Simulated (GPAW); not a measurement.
Runs of GPAW 26.7.0 on SnO2 (Cassiterite). The structure is tetragonal, space group P4_2/mnm (No. 136). Conventional cell: a = 4.738 Å, b = 4.738 Å, c = 3.187 Å, α = 90.00°, β = 90.00°, γ = 90.00°. Sn (site symmetry mmm) is surrounded by 6 O at 2.05 to 2.06 Å. Around O (site symmetry m2m) lie 3 Sn at 2.05 to 2.06 Å. 

```csv
task,level,potentials or basis,spin,cell,optimizer,fmax,max steps,target pressure,band path,gap on the mesh (eV),pressure (GPa),relaxed volume (Å³/atom),largest force (eV/Å)
relaxation of cell and atoms,RPBE+D4,"the program's PAW data sets (release 1.2.1) made for this functional, pw",off,relaxed to 1 GPa,LBFGS,0.01 eV/Å,40,1 GPa,-,1.11,1.1,-,0.01
band structure,optPBE-vdW,"GPAW PAW data sets (gpaw-data 1.2.1), pw","SOC, no magnetisation",as given,-,-,-,-,"GXMGZRAZ,XR,MA",1.46,-,-,0.32
relaxation of cell and atoms,AM05,"PAW data sets generated in the run's folder for this functional, pw",off,relaxed,BFGS,0.02 eV/Å,60,-,-,(b),0.0,(a),0.01
relaxation of cell and atoms,MS2,"GPAW PAW data sets (gpaw-data 1.2.1), pw",off,relaxed,LBFGS,0.02 eV/Å,100,-,-,1.50,0.0,12.08,0.01
```

Alike in all rows: k mesh 4 × 4 × 5; cutoff (eV) 800; smearing fermi-dirac 0.05 eV.

Task: Fill in the values left out.

Result: (a) 12.12; (b) 1.07.

Caveats: the real-space grid changes only in steps as the cell moves (some runs); spin-orbit coupling is left out, which moves the levels of the heavy elements (some runs); the PAW data sets were made with another functional, which shifts forces and pressure a little (some runs); spin-orbit coupling was added after a scalar SCF, so levels and gaps hold it while energy, forces, pressure and moments don't (some runs); this program's spin-orbit splittings come out too wide for heavy elements (some runs).

A k mesh can miss the band edges, and rows without SOC leave out spin-orbit coupling on Sn.

Runs at the PBE level aren't shown here.

Wall times with 6 atoms in the input: optPBE-vdW band structure, 2.5 min; AM05 cell relaxation, 4.2 min; RPBE+D4 cell relaxation, 4.9 min; MS2 cell relaxation, 11 min. They ran on one thread of AMD EPYC 7R43 (Zen 3) or Intel Xeon Platinum 8559C (Emerald Rapids). This isn't a like-for-like benchmark. The hosts were shared with other jobs.
